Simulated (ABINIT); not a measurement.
# MnRh (Pm-3m) in ABINIT: reference runs

Aim: a first look at MnRh with PBEsol, on the cell as given.

Everything below comes from runs of ABINIT 10.8.3 (patched build). Logs are shortened: lines on timing, memory, paths and dates and some standing lists are left out, and cuts for length are marked. The log counts tension as positive stress, the text compression.

### 1 The crystal as given

Symmetry: Pm-3m, No. 221, cubic system. The conventional cell has a = 3.044 Å, b = 3.044 Å, c = 3.044 Å, α = 90.00°, β = 90.00°, γ = 90.00°. Rh (site symmetry m-3m) has 8 Mn at 2.64 Å as nearest neighbours. Mn (site symmetry m-3m) is surrounded by 8 Rh at 2.64 Å.

### 2 Single point, PBEsol, collinear spin, ferromagnetic start

Contents of run.abi:

```
pp_dirpath "./"
pseudos "Rh.GGA_PBE-JTH.xml, Mn.GGA_PBE-JTH.xml"

acell 3*1.0
rprim
     5.7523263234     0.0000000000     0.0000000000
     0.0000000000     5.7523263234     0.0000000000
     0.0000000000     0.0000000000     5.7523263234
ntypat 2
znucl 45 25
natom 2
typat 1 2
xred
     0.5000000000     0.5000000000     0.5000000000
     0.0000000000     0.0000000000     0.0000000000

ecut 707.496042 eV
pawecutdg 48.0
pawxcdev 0

kptopt 1
ngkpt 9 9 9
nshiftk 1
shiftk 0.0 0.0 0.0

ixc -116133

nband 22
occopt 3
tsmear 0.00183747

nsppol 2
spinat
     0.0000000000     0.0000000000     0.6000000000
     0.0000000000     0.0000000000     4.0000000000

nstep 100
tolvrs 1.0e-9

iomode 3
prtwf 0
prteig 0
prtebands 0
enunit 1
prtden 1
prtvha 1
prtvclmb 1
prtpot 1
```

Potentials or basis: JTH PAW PBE v2.0.

Started as:

```sh
> abinit run.abi > log 2>&1
```

run.abo:

```text
.Version 10.8.3 of ABINIT
 Symmetries : space group Pm -3 m (#221); Bravais cP (primitive cubic)
================================================================================
 Values of the parameters that define the memory need of the present run
     intxc =       0    ionmov =       0      iscf =      17    lmnmax =      18
     lnmax =       6     mgfft =      30  mpssoang =       3    mqgrid =    3001
     natom =       2  nloc_mem =       2    nspden =       2   nspinor =       1
    nsppol =       2      nsym =      48    n1xccc =       1    ntypat =       2
    occopt =       3   xclevel =       2
       mpw =        1223          nfft =       27000          nkpt =          35
 PAW method is used; the additional fine FFT grid is defined by:
   mgfftf=        36    nfftf =     46656
================================================================================
================================================================================

--------------------------------------------------------------------------------
------------- Echo of variables that govern the present computation ------------
--------------------------------------------------------------------------------
 -outvars: echo values of preprocessed input variables --------
            acell      1.0000000000E+00  1.0000000000E+00  1.0000000000E+00 Bohr
              amu      1.02905500E+02  5.49380500E+01
             ecut      2.60000000E+01 Hartree
           enunit           1
              ixc     -116133
         kptrlatt        9    0    0      0    9    0      0    0    9
          kptrlen      5.17709369E+01
            natom           2
            nband          22
            ngfft          30      30      30
          ngfftdg          36      36      36
             nkpt          35
           nspden           2
           nsppol           2
            nstep         100
             nsym          48
           ntypat           2
           occopt           3
        pawecutdg      4.80000000E+01 Hartree
         pawxcdev           0
        prtebands           0
           prteig           0
           prtpot           1
         prtvclmb           1
           prtvha           1
            prtwf           0
            rprim      5.7523263234E+00  0.0000000000E+00  0.0000000000E+00
                       0.0000000000E+00  5.7523263234E+00  0.0000000000E+00
                       0.0000000000E+00  0.0000000000E+00  5.7523263234E+00
          spgroup         221
           spinat      0.0000000000E+00  0.0000000000E+00  6.0000000000E-01
                       0.0000000000E+00  0.0000000000E+00  4.0000000000E+00
           tolvrs      1.00000000E-09
           tsmear      1.83747000E-03 Hartree
            typat      1  2
           useylm           1
           xangst      1.5219999990E+00  1.5219999990E+00  1.5219999990E+00
[... 157 lines left out ...]
    2      0.00000000000000     0.00000000000000     0.00000000000000

 cartesian forces (hartree/bohr) at end:
    1     -0.00000000000000    -0.00000000000000    -0.00000000000000
    2     -0.00000000000000    -0.00000000000000    -0.00000000000000
 frms,max,avg= 0.0000000E+00 0.0000000E+00   0.000E+00  0.000E+00  0.000E+00 h/b

 cartesian forces (eV/Angstrom) at end:
    1     -0.00000000000000    -0.00000000000000    -0.00000000000000
    2     -0.00000000000000    -0.00000000000000    -0.00000000000000
 frms,max,avg= 0.0000000E+00 0.0000000E+00   0.000E+00  0.000E+00  0.000E+00 e/A
 length scales=  1.000000000000  1.000000000000  1.000000000000 bohr
              =  0.529177210544  0.529177210544  0.529177210544 angstroms
 Fermi (or HOMO) energy (eV) =  11.52359   Average Vxc (eV)= -12.63071
 Eigenvalues (   eV  ) for nkpt=  35  k points, SPIN UP:
 kpt#   1, nband= 22, wtk=  0.00137, kpt=  0.0000  0.0000  0.0000 (reduced coord)
 -69.11453  -66.89069  -37.94477  -37.94477  -37.94477  -34.75414  -34.75414  -34.75414
   3.60499    6.29010    6.29010    8.89097    8.89097    8.89097   10.44094   10.44094
  11.80737   11.80737   11.80737   20.00469   20.00469   20.00469
 prteigrs : prtvol=0 or 1, do not print more k-points.

 Eigenvalues (   eV  ) for nkpt=  35  k points, SPIN DOWN:
 kpt#   1, nband= 22, wtk=  0.00137, kpt=  0.0000  0.0000  0.0000 (reduced coord)
 -66.47753  -65.32918  -34.46624  -34.46624  -34.46624  -34.09776  -34.09776  -34.09776
   4.07694    7.32480    7.32480   10.09324   10.09324   10.09324   13.14175   13.14175
  14.09562   14.09562   14.09562   20.57223   20.57223   20.57223
 prteigrs : prtvol=0 or 1, do not print more k-points.

--- !EnergyTerms
iteration_state     : {dtset: 1, }
comment             : Components of total free energy in Hartree
kinetic             :  2.76396998167282E+01
hartree             :  4.11891521451469E+01
xc                  : -8.76402181788796E+00
Ewald energy        : -1.62313309797036E+02
psp_core            :  8.71869216778259E+00
local_psp           : -1.34946873230529E+02
PAW spherical_terms :  1.23211574941162E+01
internal            : -2.16155503221680E+02
'-kT*entropy'       : -5.97551671231023E-04
total_energy        : -2.16156100773351E+02
total_energy_eV     : -5.88190714756884E+03
...

--- !EnergyTermsDC
iteration_state     : {dtset: 1, }
comment             : '"Double-counting" decomposition of free energy'
band_energy         : -2.02025988499699E+01
Ewald energy        : -1.62313309797036E+02
psp_core            :  8.71869216778259E+00
xc_dc               : -3.84880396244208E+01
PAW spherical_terms : -3.87025106830035E+00
internal            : -2.16155507171945E+02
'-kT*entropy'       : -5.97551671231023E-04
total_energy_dc     : -2.16156104723616E+02
total_energy_dc_eV  : -5.88190725506103E+03
...

--- !EnergyTermsWithPAWCore
iteration_state     : {dtset: 1, }
comment             : 'Components of total free energy, including PAW core contributions'
Total energy        : -5.93957068670219E+03
Total energy DC     : -5.93957069065245E+03
Total energy (eV)   : -1.61623952091160E+05
Total energy DC (eV): -1.61623952198652E+05
...

 Cartesian components of stress tensor (hartree/bohr^3)
  sigma(1 1)=  3.30559487E-04  sigma(3 2)=  0.00000000E+00
  sigma(2 2)=  3.30559487E-04  sigma(3 1)=  0.00000000E+00
  sigma(3 3)=  3.30559487E-04  sigma(2 1)=  0.00000000E+00

-Cartesian components of stress tensor (GPa)         [Pressure= -9.7254E+00 GPa]
- sigma(1 1)=  9.72539587E+00  sigma(3 2)=  0.00000000E+00
- sigma(2 2)=  9.72539587E+00  sigma(3 1)=  0.00000000E+00
- sigma(3 3)=  9.72539587E+00  sigma(2 1)=  0.00000000E+00

== END DATASET(S) ==============================================================
================================================================================

 -outvars: echo values of variables after computation  --------
            acell      1.0000000000E+00  1.0000000000E+00  1.0000000000E+00 Bohr
           etotal     -2.1615610472E+02
            fcart     -0.0000000000E+00 -0.0000000000E+00 -0.0000000000E+00
                      -0.0000000000E+00 -0.0000000000E+00 -0.0000000000E+00
            rprim      5.7523263234E+00  0.0000000000E+00  0.0000000000E+00
                       0.0000000000E+00  5.7523263234E+00  0.0000000000E+00
                       0.0000000000E+00  0.0000000000E+00  5.7523263234E+00
           strten      3.3055948680E-04  3.3055948680E-04  3.3055948680E-04
                       0.0000000000E+00  0.0000000000E+00  0.0000000000E+00
           xangst      1.5219999990E+00  1.5219999990E+00  1.5219999990E+00
                       0.0000000000E+00  0.0000000000E+00  0.0000000000E+00
             xred      5.0000000000E-01  5.0000000000E-01  5.0000000000E-01
                       0.0000000000E+00  0.0000000000E+00  0.0000000000E+00
 Calculation completed.
```

It took 2.2 min on 1 thread of Arm Neoverse V1, shared host; peak memory 0.18 GiB.

What came out:

* Free energy: -5881.9073 eV
* Pressure: -9.7 GPa
* Band gap on the k mesh: none (metal or under the smearing width)
* Net moment: 4.08 μB per cell
* Site moments: Rh +0.51; Mn +3.40 μB
* Valence electrons inside the program's atomic spheres: Rh 14.86; Mn 13.13

Levels at points of the mesh, in eV from the Fermi level:
Spin up:
```
           k point  band 16  band 17  band 18  band 19  band 20  band 21
(0.00, 0.00, 0.00)    -1.08     0.28     0.28     0.28     8.48     8.48
```
Spin down:
```csv
k point,band 11,band 12,band 13,band 14,band 15,band 16,band 17,band 18
"(0.00, 0.00, 0.00)",-4.20,-1.43,-1.43,-1.43,1.62,1.62,2.57,2.57
```

Caveat: small starting moments can end in a higher magnetic state in this program; the PAW data sets were made with another functional, which shifts forces and pressure a little.
